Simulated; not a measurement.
**LuC2 under changes of volume**

One of the cells (12.838 Å³/atom); the others are scaled copies at fixed shape and fractional positions:

```
Lu C
1.0
    -1.78296    1.78296    3.02895
     1.78296   -1.78296    3.02895
     1.78296    1.78296   -3.02895
Lu C
1 2
Direct
  0.00000 0.00000 0.00000
  0.39206 0.39206 0.00000
  0.60794 0.60794 0.00000
```

The cell comes from a database or a generator and needn't be the stable form of this composition.

* Program: an electronic-structure code
* Functional: PBE
* Potentials or basis: all-electron LAPW, scalar-relativistic
* Cutoff: 620 eV (chosen from the basis error)
* Basis error allowed: 0.001 eV/atom
* k mesh: 10 × 10 × 10
* Occupations: fermi-dirac, width 0.05 eV
* Spin: no spin polarisation

| volume (Å³/atom) | energy over the lowest point (meV/atom) | pressure (GPa) | largest force (eV/Å) |
| --- | --- | --- | --- |
| 12.068 | 23.90 | 10.7 | 1.237 |
| 12.325 | 10.00 | 6.7 | 0.768 |
| 12.582 | 2.22 | 3.1 | 0.329 |
| 12.838 | 0.00 | -0.2 | 0.081 |
| 13.095 | 2.81 | -3.2 | 0.465 |
| 13.352 | 10.18 | -5.9 | 0.825 |
| 13.609 | ? | ? | ? |

Problem. What does the run at 13.609 Å³/atom give?

Solution. Energy over the lowest point 21.69 meV/atom; pressure -8.4 GPa; largest force 1.162 eV/Å.

Worked out: A Birch-Murnaghan fit of order 3 (a polynomial in V^(-2/3)) to the other rows has its minimum at 12.82 Å³/atom with B0 = V·E''(V) = 158 GPa and B' = 3.9 at fixed shape and positions, which overstates the stiffness. It gives 21.71 meV/atom at 13.609 Å³/atom, against the run's 21.69, and -dE/dV = -8.4 GPa, against -8.4.

Energies are extrapolated to zero smearing.

Caveats: forces of over 1 eV/Å show positions far from the minimum, so gaps and moduli don't describe the material at rest (some runs).

Timing: 7 timed runs behind this (PBE single point; inputs of 3 atoms) needed 49 to 52 s of wall time each (median 50 s), on 2 threads of Arm Neoverse V1. Launch command: `dft run input.yaml --threads 2 --pin off --max-ram 6144MiB --backend cpu --events-out ev --progress --plain --runs-dir out`. The hosts were shared with other jobs. The program was a development build.
